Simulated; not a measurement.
Runs of the program on ZnAu. It takes space group Pm-3m (No. 221, cubic). The conventional cell has a = 3.147 Å, b = 3.147 Å, c = 3.147 Å, α = 90.00°, β = 90.00°, γ = 90.00°. Au (site symmetry m-3m) is surrounded by 8 Zn at 2.73 Å. Around Zn (site symmetry m-3m) lie 8 Au at 2.73 Å.

```csv
task,level,cutoff (eV),smearing,basis error allowed,gap on the mesh (eV),pressure (GPa),V0 of scaled cells (Å³/atom),B0 (GPa)
band structure,PBE,267,fermi-dirac 0.05 eV,0.001 eV/atom,-,5.1,-,-
single point,PBEsol,267,fermi-dirac 0.05 eV,0.001 eV/atom,none,-2.2,-,-
band structure,LDA,267,fermi-dirac 0.05 eV,0.001 eV/atom,-,-6.6,-,-
single point,LDA,267,gaussian 0.05 eV,0.001 eV/atom,none,-6.6,-,-
equation of state,PBE,-,fermi-dirac 0.05 eV,0.0005 eV/atom,-,-,16.21,117
equation of state,PBEsol,-,fermi-dirac 0.05 eV,0.0005 eV/atom,-,-,(a),142
band structure,r2SCAN,267,fermi-dirac 0.05 eV,0.001 eV/atom,-,0.5,-,-
single point,RPBE,267,gaussian 0.1 eV,0.001 eV/atom,none,(b),-,-
```

Alike in all rows: potentials or basis all-electron LAPW, scalar-relativistic; no spin polarisation; cell as given; k mesh 8 × 8 × 8.

Question: Fill in the values left out.

Answer: (a) 15.34; (b) 9.0.

A k mesh can miss the band edges, and the runs leave out spin-orbit coupling on Au.

A gap of «none» marks a metal or a gap under the smearing width.

Not every run made on this cell is shown here.

Run times: 8 timed runs behind this (inputs of 2 atoms) took 11 s to 2.1 min of wall time each (median 19 s), on one thread of various AMD EPYC, Arm Neoverse and Intel Xeon processors. Of these: LDA single point, 11 s; PBEsol single point, 16 s; r2SCAN band structure, 22 s; PBEsol equation of state, 2.1 min. This isn't a like-for-like benchmark. The hosts were shared with other jobs. The program was a development build.
